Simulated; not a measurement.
# ScF3 (Pm-3m): a series of runs

Aim: see how the results for ScF3 move with the level of theory and the settings. Levels: PBEsol, PBEsol+U. Tasks: density of states.

Program: an electronic-structure code. These are calculated values, not measurements. Logs are shortened: lines on timing, memory, paths and dates and some standing lists are left out, and cuts for length are marked.

## 1. The structure

The structure is cubic, space group Pm-3m (No. 221). Conventional cell: a = 4.012 Å, b = 4.012 Å, c = 4.012 Å, α = 90.00°, β = 90.00°, γ = 90.00°. Around Sc (site symmetry m-3m) lie 6 F at 2.01 Å. F (site symmetry 4/mmm) is surrounded by 2 Sc at 2.01 Å.

## 2. Density of states, PBEsol

Input file input.yaml:

```yaml
crystal:
  lattice:
    - [4.01245, 0.0, 0.0]
    - [0.0, 4.01245, 0.0]
    - [0.0, 0.0, 4.01245]
  atoms:
    - { symbol: Sc, position: [0.0, 0.0, 0.0] }
    - { symbol: F, position: [0.0, 0.0, 0.5] }
    - { symbol: F, position: [0.0, 0.5, 0.0] }
    - { symbol: F, position: [0.5, 0.0, 0.0] }
kpoints:
  mp_grid: { grid: [7, 7, 7] }
scf:
  occupations: { method: fermi_dirac, width: 0.05 }
hamiltonian:
  xc: pbesol
  pseudopotentials: { kind: all_electron, lapw: { basis_error: 0.002 } }
output:
  forces: true
  stress: true
  eigenvalues: true
  dos: { projected: false, de: 0.1, e_range: [-14, 8] }
```

Potentials or basis: all-electron LAPW, scalar-relativistic.

Run with:

```sh
$ dft run input.yaml --threads 2 --pin off --max-ram 8192MiB --backend cpu --events-out ev --progress --plain --runs-dir out
```

Log:

```text
Warning: RAYON_NUM_THREADS=2 ignored (pool sized by the plan → 2); use --threads N
LAPW: plane waves up to 9.655 Å⁻¹, error target 2.0e-3 eV per atom; small_component_spin mean_spin; F in spheres of 0.956 Å, 7 of its electrons in bands, Dirac shells []; Sc in spheres of 1.050 Å, 19 of its electrons in bands, Dirac shells [] (how accurate: hamiltonian.pseudopotentials.lapw.basis_error, Limitations)
Engine: dft, x86_64-unknown-linux-gnu
Pseudopotentials: kind: all_electron
Pseudopotential: Sc, LAPW, valence charge 19, lapw/all_electron/scalar/gaussian/Sc, Koelling and Harmon's equation, gaussian nucleus
Pseudopotential: F, LAPW, valence charge 7, lapw/all_electron/scalar/gaussian/F, Koelling and Harmon's equation, gaussian nucleus
Functional definition: PBEsol
  exchange = pbesol_x
  correlation = pbesol_c
Crystal: 4 atoms, lattice volume = 64.599 Å³
Basis set: ecut = 355.12866055806745 eV, 1021 PW (Γ), exchange–correlation at level 2
Bands: 24, of which v1, the nominal top of the filled ones, is band 20 counted from 1 (19 counted from 0)
Symmetry: 48 space group operations
Space group: Pm-3m (ITA 221), of the structure as read, at distance tolerance 4.0e-5 Å
k-points: 20 of 343
Non-local potential: Sc, projectors of the file, none
Non-local potential: F, projectors of the file, none
Initial density: superposition of atomic densities (chi_scale 0.1, normalization cell, long waves kept (reshape's long-wave potential 0.01 eV rms))
Initial wavefunctions: plane waves of lowest kinetic energy (no species holds an atomic orbital)
Functional: x = pbesol(κ = 0.804, μ = 0.12345679012345678), c = pbesol(β = 0.046)
iter 1 solved again at ethr=8.61e-3 eV; its pass at ethr=1.00e-1 eV (dr2=3.44e0 eV) is discarded
SCF iter   1: F=—  HF=-28913.594658 eV  |F-HF|=—  |Δ(HF+E_count)|=         —  Δρ=6.97e-2  dr2=3.44e0  ethr=8.61e-3  ⟨swp⟩=2.0  Hψ=3236  notcnv=0
preconditioner: auto → Resta (q_TF=auto, 2.519 Å⁻¹)  ε∞=2.7  [insulator: Δε(μ)=9.481 eV  Ē_g=19.288 eV  σ=0.050 eV  W_gap=1.00  n_scr=18 (ndim 8)  ℏωp=25.3 eV  f_vac=0.214  D(μ)=0.00/eV (n_scr^D=0)  ε∞_Penn≈2.7]
iter 2 solved again at ethr=2.82e-4 eV; its pass at ethr=8.60e-3 eV (dr2=1.13e-1 eV) is discarded
SCF iter   2: F=—  HF=-28911.437629 eV  |F-HF|=—  |Δ(HF+E_count)|=    2.16e0  Δρ=1.31e-2  dr2=1.13e-1  ethr=2.82e-4  ⟨swp⟩=2.0  Hψ=2740  notcnv=0
SCF iter   3: F=—  HF=-28911.213357 eV  |F-HF|=—  |Δ(HF+E_count)|=   2.24e-1  Δρ=1.70e-2  dr2=2.38e-1  ethr=2.82e-4  ⟨swp⟩=3.0  Hψ=1768  notcnv=0
SCF iter   4: F=—  HF=-28911.232399 eV  |F-HF|=—  |Δ(HF+E_count)|=   1.90e-2  Δρ=3.50e-3  dr2=1.34e-2  ethr=2.82e-4  ⟨swp⟩=2.5  Hψ=1539  notcnv=0
SCF iter   5: F=—  HF=-28911.230600 eV  |F-HF|=—  |Δ(HF+E_count)|=   1.80e-3  Δρ=8.49e-4  dr2=8.24e-4  ethr=3.36e-5  ⟨swp⟩=2.0  Hψ=1560  notcnv=0
SCF iter   6: F=—  HF=-28911.231960 eV  |F-HF|=—  |Δ(HF+E_count)|=   1.36e-3  Δρ=5.00e-4  dr2=2.91e-4  ethr=2.06e-6  ⟨swp⟩=3.0  Hψ=1616  notcnv=0
SCF iter   7: F=—  HF=-28911.232524 eV  |F-HF|=—  |Δ(HF+E_count)|=   5.64e-4  Δρ=9.45e-5  dr2=1.33e-5  ethr=7.28e-7  ⟨swp⟩=3.0  Hψ=1554  notcnv=0
SCF iter   8: F=—  HF=-28911.232573 eV  |F-HF|=—  |Δ(HF+E_count)|=   4.96e-5  Δρ=3.25e-5  dr2=9.53e-7  ethr=3.32e-8  ⟨swp⟩=3.0  Hψ=1629  notcnv=0
SCF iter   9: F=-28911.232575 eV  HF=-28911.232575 eV  |F-HF|=4.44e-8  |Δ(HF+E_count)|=   1.88e-6  Δρ=4.12e-6  dr2=1.31e-8  ethr=2.38e-9  ⟨swp⟩=3.0  Hψ=1536  notcnv=0
SCF 1 converged in 9 iterations: F = -28911.232575 eV  dr2 = 1.31e-8
SCF converged after 9 iterations
Free energy (F): -28911.232575 eV
Harris-Foulkes:  -28911.232575 eV  (|F-HF|=4.44e-8)
Internal energy: -28911.232575 eV  (E = F + TS)
E sigma→0 (E₀):  -28911.232575 eV
Fermi energy:    3.003619 eV
--- Per-component energies (eV) ---
  E_band       = -3589.213873
  E_kinetic    = 29079.870427
  E_xc         = -1864.347241
  E_electrostatic = -56126.755760  (all electrons and nuclei)
  E_smearing   = -0.000000  (= −TS)
  E_closure    = 0.000000  (closes the sum)
  E_atoms      = -28884.555758  (free atoms, spherical and without spin; not in F)
  Σ components = -28911.232575   (vs F -28911.232575, Δ=0.00e0)
  Basis errors (estimates in eV, not in F): energy 9.1e-4 per atom: plane waves 8.3e-4 (5.0e-4 summed), levels above the bands 3.7e-44, relativity 1.9e-7, radial functions 7.4e-5, core shells 1.3e-6; eigenvalues (radial functions only) 4.5e-6; not estimated: angular momenta, meshes, grids; target (lapw.basis_error) 2.0e-3; muffin-tin radii F 0.956 Å, Sc 1.050 Å
--- Forces (eV/Å), atoms counted from 1 ---
  atom   1  Sc    -0.00000000     0.00000000    -0.00000000
  atom   2  F      0.00000000     0.00000000     0.00000000
  atom   3  F      0.00000000     0.00000000     0.00000000
  atom   4  F     -0.00000000    -0.00000000    -0.00000000
  max |Σ_I F_I| component: 7.23e-31 eV/Å
--- Stress (GPa, compression-positive) ---
        0.577955       0.000000      -0.000000
        0.000000       0.577955       0.000000
       -0.000000       0.000000       0.577955
  P = ⅓ Tr σ = 0.5780 GPa (5.780 kbar)
--- Band table (eV; the first three rows and the last of 20) ---
  k-point 0: bands = ["-464.7651", "-378.9803", "-378.9803", "-378.9803", "-45.8572", "-24.6295", "-24.6295", "-24.6295", "-20.1004", "-19.8370", "-19.8370", "-1.8877", "-1.8877", "-1.8877", "-0.7456", "-0.7456", "-0.7456", "-0.6935", "-0.6935", "-0.6935", "6.1275", "6.1275", "6.1275", "7.7672"]
  k-point 1: bands = ["-464.7651", "-378.9803", "-378.9803", "-378.9803", "-45.8563", "-24.7224", "-24.6286", "-24.6286", "-20.0528", "-19.8360", "-19.7095", "-2.0954", "-1.8642", "-1.8642", "-0.9141", "-0.8293", "-0.8293", "-0.7685", "-0.7075", "-0.7075", "6.1349", "6.2975", "6.2975", "7.8200"]
  k-point 2: bands = ["-464.7651", "-378.9803", "-378.9803", "-378.9803", "-45.8542", "-24.9134", "-24.6267", "-24.6267", "-20.0180", "-19.8338", "-19.3623", "-2.6637", "-1.7942", "-1.7942", "-1.2242", "-1.0564", "-1.0564", "-0.8195", "-0.7073", "-0.7073", "6.1515", "6.6772", "6.6772", "7.8315"]
  k-point 19: bands = ["-464.7651", "-378.9803", "-378.9803", "-378.9803", "-45.8432", "-25.0422", "-25.0415", "-25.0415", "-19.0740", "-19.0606", "-19.0606", "-3.1844", "-3.1033", "-3.1033", "-2.3717", "-2.3523", "-2.3523", "-0.2116", "-0.2116", "-0.1943", "7.6619", "7.6717", "7.6717", "10.5021"]
```

Wall time 13 s (2 threads of Intel Xeon at 2.50GHz (Skylake/Cascade Lake), shared host); peak memory 0.35 GiB.

What came out:

```
Free energy            : -28911.2326 eV
Pressure               : 0.6 GPa
Band gap on the k mesh : 6.32 eV, indirect (least direct gap 6.82 eV)
```

States per cell in windows of 0.5 eV (zero at the valence-band top; states under -8 eV left out):
```tsv
from (eV)	total
-8.0	0.00
-7.5	0.00
-7.0	0.00
-6.5	0.00
-6.0	0.00
-5.5	0.00
-5.0	0.00
-4.5	0.00
-4.0	0.00
-3.5	0.80
-3.0	1.65
-2.5	2.17
-2.0	3.86
-1.5	2.58
-1.0	4.22
-0.5	2.72
0.0	0.00
0.5	0.00
1.0	0.00
1.5	0.00
2.0	0.00
2.5	0.00
3.0	0.00
3.5	0.00
4.0	0.00
4.5	0.00
5.0	0.00
5.5	0.00
6.0	0.37
6.5	1.71
7.0	2.84
7.5	1.09
```

Caveat: an odd mesh through Γ misses points on the zone boundary, where band edges often lie.

## 3. Density of states, PBEsol+U

input.yaml, as its differences from that of step 2:

```diff
@@ -17,2 +17,6 @@
   pseudopotentials: { kind: all_electron, lapw: { basis_error: 0.002 } }
+  hubbard:
+    sites: [{ species: Sc, l: d, u_eff: 2 }]
+    double_counting: fll
+    projectors: ortho-atomic
 output:
@@ -22 +26,2 @@
   dos: { projected: false, de: 0.1, e_range: [-14, 8] }
+  hubbard: {}
```

Potentials or basis: all-electron LAPW, scalar-relativistic.

Run with:

```sh
$ dft run input.yaml --threads 2 --pin off --max-ram 8192MiB --backend cpu --events-out ev --progress --plain --runs-dir out
```

It took 19 s on 2 threads of Intel Xeon at 2.50GHz (Skylake/Cascade Lake), shared host; peak memory 0.38 GiB.

It converged, with:

```
Free energy            : -28910.1585 eV
Pressure               : 2.1 GPa
Band gap on the k mesh : 6.78 eV, indirect (least direct gap 7.30 eV)
```

Levels at points of the mesh, in eV from the valence-band top:
```
           k point  band 16  band 17  band 18  band 19  band 20  band 21  band 22  band 23  band 24
(0.00, 0.00, 0.00)    -0.56    -0.56    -0.52    -0.52    -0.52     6.78     6.78     6.78     7.86
```

States per cell in windows of 0.5 eV (zero at the valence-band top; states under -8 eV left out):
| from (eV) | total |
| --- | --- |
| -8.0 | 0.00 |
| -7.5 | 0.00 |
| -7.0 | 0.00 |
| -6.5 | 0.00 |
| -6.0 | 0.00 |
| -5.5 | 0.00 |
| -5.0 | 0.00 |
| -4.5 | 0.00 |
| -4.0 | 0.00 |
| -3.5 | 0.05 |
| -3.0 | 2.17 |
| -2.5 | 1.85 |
| -2.0 | 3.90 |
| -1.5 | 2.60 |
| -1.0 | 3.99 |
| -0.5 | 3.24 |
| 0.0 | 0.19 |
| 0.5 | 0.00 |
| 1.0 | 0.00 |
| 1.5 | 0.00 |
| 2.0 | 0.00 |
| 2.5 | 0.00 |
| 3.0 | 0.00 |
| 3.5 | 0.00 |
| 4.0 | 0.00 |
| 4.5 | 0.00 |
| 5.0 | 0.00 |
| 5.5 | 0.00 |
| 6.0 | 0.00 |
| 6.5 | 0.34 |
| 7.0 | 1.95 |
| 7.5 | 3.09 |

Caveat: an odd mesh through Γ misses points on the zone boundary, where band edges often lie.

## 4. Density of states, PBEsol+U

input.yaml, as its differences from that of step 3:

```diff
@@ -18,3 +18,3 @@
   hubbard:
-    sites: [{ species: Sc, l: d, u_eff: 2 }]
+    sites: [{ species: Sc, l: d, u_eff: 4 }]
     double_counting: fll
```

Potentials or basis: all-electron LAPW, scalar-relativistic.

Run with:

```sh
$ dft run input.yaml --threads 2 --pin off --max-ram 8192MiB --backend cpu --events-out ev --progress --plain --runs-dir out
```

Log:

```text
Warning: RAYON_NUM_THREADS=2 ignored (pool sized by the plan → 2); use --threads N
Sc: projections on atomic orbitals take those of the free atom 1s2 2s2 2p6 3s2 3p6 3d1 4s2, of charge +0.00 (hamiltonian.pseudopotentials.projection_atoms)
F: projections on atomic orbitals take those of the free atom 1s2 2s2 2p5, of charge +0.00 (hamiltonian.pseudopotentials.projection_atoms)
LAPW: plane waves up to 9.655 Å⁻¹, error target 2.0e-3 eV per atom; small_component_spin mean_spin; F in spheres of 0.956 Å, 7 of its electrons in bands, Dirac shells []; Sc in spheres of 1.050 Å, 19 of its electrons in bands, Dirac shells [] (how accurate: hamiltonian.pseudopotentials.lapw.basis_error, Limitations)
[... 2 set-up lines as earlier in the session ...]
[... 60 lines left out ...]
  k-point 1: bands = ["-465.5581", "-379.7635", "-379.7635", "-379.7635", "-46.5134", "-25.3105", "-25.2377", "-25.2377", "-19.8297", "-19.4730", "-19.3856", "-1.9377", "-1.7104", "-1.7104", "-0.6783", "-0.5710", "-0.5710", "-0.5263", "-0.4800", "-0.4800", "7.3555", "7.4870", "7.4870", "8.0976"]
  k-point 2: bands = ["-465.5581", "-379.7635", "-379.7635", "-379.7635", "-46.5103", "-25.4646", "-25.2360", "-25.2360", "-19.7604", "-19.4726", "-19.1422", "-2.4590", "-1.6322", "-1.6322", "-0.9909", "-0.7558", "-0.7558", "-0.5790", "-0.4776", "-0.4776", "7.3703", "7.8035", "7.8035", "8.4655"]
  k-point 19: bands = ["-465.5581", "-379.7635", "-379.7635", "-379.7635", "-46.5016", "-25.5734", "-25.5721", "-25.5721", "-18.9341", "-18.9120", "-18.9120", "-3.0737", "-2.7425", "-2.7425", "-1.9451", "-1.9274", "-1.9274", "0.0437", "0.0437", "0.0617", "8.5312", "8.5613", "8.5613", "11.1031"]
Occupation matrices written to <dir>
--- Occupation matrices: 1 shell (run DFT+U table (ortho-atomic); ε = 8.04e-4) ---
  Sc0 d_3D: site group Oh (m-3m)
  Sc0 d_3D -      Tr n = 0.5596  λ = 0.079 0.079 0.079 0.162 0.162  [3× xz 0.33 (T2g 1.00) T2g(1.00) | 2× z2 0.50 (Eg 1.00) Eg(1.00)]
  Tr n, λ and their labels are of the run-group-symmetrised matrices; stabiliser: 96 of 96 elements of G0×{1,Θ} (closed), max defect 4.9e-16 at τ = 1.7e-4
```

Wall time 20 s (2 threads of Intel Xeon at 2.50GHz (Skylake/Cascade Lake), shared host); peak memory 0.39 GiB.

Results:

- Free energy: -28909.1489 eV
- Pressure: 3.7 GPa
- Band gap on the k mesh: 7.29 eV, indirect (least direct gap 7.82 eV)

States per cell in windows of 1 eV (zero at the valence-band top; states under -8 eV left out):
| from (eV) | total |
| --- | --- |
| -8.0 | 0.00 |
| -7.0 | 0.00 |
| -6.0 | 0.00 |
| -5.0 | 0.00 |
| -4.0 | 0.52 |
| -3.0 | 3.66 |
| -2.0 | 6.60 |
| -1.0 | 7.22 |
| 0.0 | 0.00 |
| 1.0 | 0.00 |
| 2.0 | 0.00 |
| 3.0 | 0.00 |
| 4.0 | 0.00 |
| 5.0 | 0.00 |
| 6.0 | 0.00 |
| 7.0 | 3.34 |

Caveat: an odd mesh through Γ misses points on the zone boundary, where band edges often lie.

(Part 1 of 2 ends here.)
